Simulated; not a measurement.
Input deck for the program, then the block of the output on the nuclei.

The cell is a Materials Project structure (computed, not necessarily an observed phase).

```yaml
crystal:
  lattice:
    - [9.07304561, 0.0, 0.0]
    - [0.0, 5.53944352, 0.0]
    - [0.0, 0.0, 7.25345681]
  atoms:
    - { symbol: Tl, position: [0.68532077, 0.25, 0.3370375] }
    - { symbol: Tl, position: [0.31467923, 0.75, 0.6629625] }
    - { symbol: Tl, position: [0.81467923, 0.75, 0.8370375] }
    - { symbol: Tl, position: [0.18532077, 0.25, 0.1629625] }
    - { symbol: B, position: [0.06185813, 0.25, 0.69242434] }
    - { symbol: B, position: [0.56185813, 0.25, 0.80757566] }
    - { symbol: B, position: [0.43814187, 0.75, 0.19242434] }
    - { symbol: B, position: [0.93814187, 0.75, 0.30757566] }
    - { symbol: F, position: [0.42335408, 0.54292589, 0.30559392] }
    - { symbol: F, position: [0.92335408, 0.95707411, 0.19440608] }
    - { symbol: F, position: [0.07664592, 0.45707411, 0.80559392] }
    - { symbol: F, position: [0.57664592, 0.04292589, 0.69440608] }
    - { symbol: F, position: [0.17517537, 0.25, 0.56033641] }
    - { symbol: F, position: [0.82482463, 0.75, 0.43966359] }
    - { symbol: F, position: [0.32482463, 0.75, 0.06033641] }
    - { symbol: F, position: [0.67517537, 0.25, 0.93966359] }
    - { symbol: F, position: [0.92303537, 0.25, 0.60916655] }
    - { symbol: F, position: [0.07696463, 0.75, 0.39083345] }
    - { symbol: F, position: [0.57696463, 0.75, 0.10916655] }
    - { symbol: F, position: [0.42303537, 0.25, 0.89083345] }
    - { symbol: F, position: [0.07664592, 0.04292589, 0.80559392] }
    - { symbol: F, position: [0.92335408, 0.54292589, 0.19440608] }
    - { symbol: F, position: [0.42335408, 0.95707411, 0.30559392] }
    - { symbol: F, position: [0.57664592, 0.45707411, 0.69440608] }
kpoints:
  mp_grid: { grid: [3, 5, 4] }
scf:
  occupations: { method: fermi_dirac, width: 0.02 }
hamiltonian:
  xc: pbesol
  pseudopotentials: { kind: paw }
output:
  forces: true
  stress: true
  populations: true
  efg: { quadrupole_moments_barn: { B: 0.04059 }, contact_densities: true }
```

```sh
dft run input.yaml --threads 1 --pin off --max-ram 3072MiB --backend cpu --events-out ev --progress --plain --runs-dir out
```

Of the output, the block on the nuclei alone is shown; the set-up, the SCF iterations, energies, forces and stress are cut. One atom of each set with nearly equal values is shown.

```
--- PAW observables at the nuclei: V_zz in 10²¹ V/m², potentials from the cell's mean, atoms counted from 1 ---
  atom   1  Tl V_zz =    -2.605416   η = 0.3819   by run symmetry: allowed
            electrostatic potential = -17127.209441 V   contact ρ = 15264978.101898 e/Å³
  atom   5  B  V_zz =    -0.155330   η = 0.7113   by run symmetry: allowed   C_q = -0.1525 MHz
            electrostatic potential = -319.061098 V   contact ρ = 480.727652 e/Å³
  atom   9  F  V_zz =   +13.399188   η = 0.0220   by run symmetry: allowed
            electrostatic potential = -735.248165 V   contact ρ = 3109.442041 e/Å³
  atom  13  F  V_zz =   +14.069878   η = 0.0115   by run symmetry: allowed
            electrostatic potential = -735.361634 V   contact ρ = 3109.270705 e/Å³
  atom  17  F  V_zz =   +14.650459   η = 0.0010   by run symmetry: allowed
            electrostatic potential = -735.463444 V   contact ρ = 3109.114730 e/Å³
```

Hardware: 1 thread of Arm Neoverse V1 (aarch64; 8 cores open to the job, memory cap 3.0 GiB, no GPU), a shared host with a load of 0.3 a core. Wall time 79 s, CPU time 79 s, peak memory 0.92 GiB.

Spin–orbit coupling is left out, which by the program's warning shifts gradients at and beside Tl by some per cent, and by up to a factor of two.
